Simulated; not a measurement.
## Ca2Al2SiH2O8, one structure, two calculations

Cell: a computed structure from the Materials Project (it need not be an observed phase), taken as it stands.

Space group I-42m (No. 121); a = 8.8407, c = 8.7743 Å.

| site | Wyckoff | site symmetry | x | y | z |
| --- | --- | --- | --- | --- | --- |
| Ca | 8i | ..m | 0.3578 | 0.3578 | 0.3547 |
| Al | 8g | .2. | 0.0000 | 0.2528 | 0.5000 |
| Si | 4d | -4.. | 0.5000 | 0.0000 | 0.2500 |
| H | 8i | ..m | 0.1862 | 0.1862 | 0.1599 |
| O15 | 8i | ..m | 0.3525 | 0.3525 | 0.0786 |
| O16 | 16j | 1 | 0.3699 | 0.0783 | 0.3558 |
| O27 | 8i | ..m | 0.1153 | 0.1153 | 0.1176 |

One atom of each set is listed; the run and its k-mesh use a cell of 30 atoms with edges of 7.64, 7.64, 7.64 Å.

First run. The numbers come from a DFT calculation (PBE, plane waves and PAW, scalar-relativistic, 420 eV cutoff, Γ-centred 4×4×4 k-points, Fermi–Dirac smearing 0.02 eV).

| site | V_zz (10²¹ V/m²) | η |
| --- | --- | --- |
| Ca | -1.63 | 0.29 |
| Al | -1.29 | 0.90 |
| Si | -0.33 | 0.00 |
| H | 4.63 | 0.00 |
| O15 | 3.13 | 0.76 |
| O16 | 5.85 | 0.57 |
| O27 | 12.01 | 0.01 |

Second run. The same atoms and settings, except that the functional is r2SCAN and the cutoff is 500 eV.

Q: What does the second run give?

A: 

```csv
site,V_zz,η,change of V_zz
Ca,-1.68,0.29,-0.05
Al,-1.29,0.87,0.00
Si,-0.29,0.00,+0.04
H,4.56,0.00,-0.07
O15,2.97,0.75,-0.16
O16,5.75,0.56,-0.10
O27,12.48,0.01,+0.47
```

The largest change of V_zz is on O27, from 12.01 to 12.48. In per cent, |V_zz| changes by +3 on Ca, 0 on Al, -2 on H, -5 to +4 on O (all sites that start above 0.5).

For the first run: The largest force is 0.3 eV/Å, so the atoms aren't at the calculated equilibrium and relaxing them would move these values.
For the second run: With these PAW files V_zz is typically within 2 to 3 % of all-electron values, but misses above 10 % occur on Al.

Run times: of two timed runs behind this (inputs of 30 atoms), the shorter took 43 s of wall time and the longer 84 s, on one thread of Intel Xeon Platinum 8488C (Sapphire Rapids). Launch command: `dft run input.yaml --threads 1 --pin off --max-ram 2560MiB --backend cpu --events-out ev --progress --plain --runs-dir out`. The hosts were shared, so the times are rough. The program was a development build.
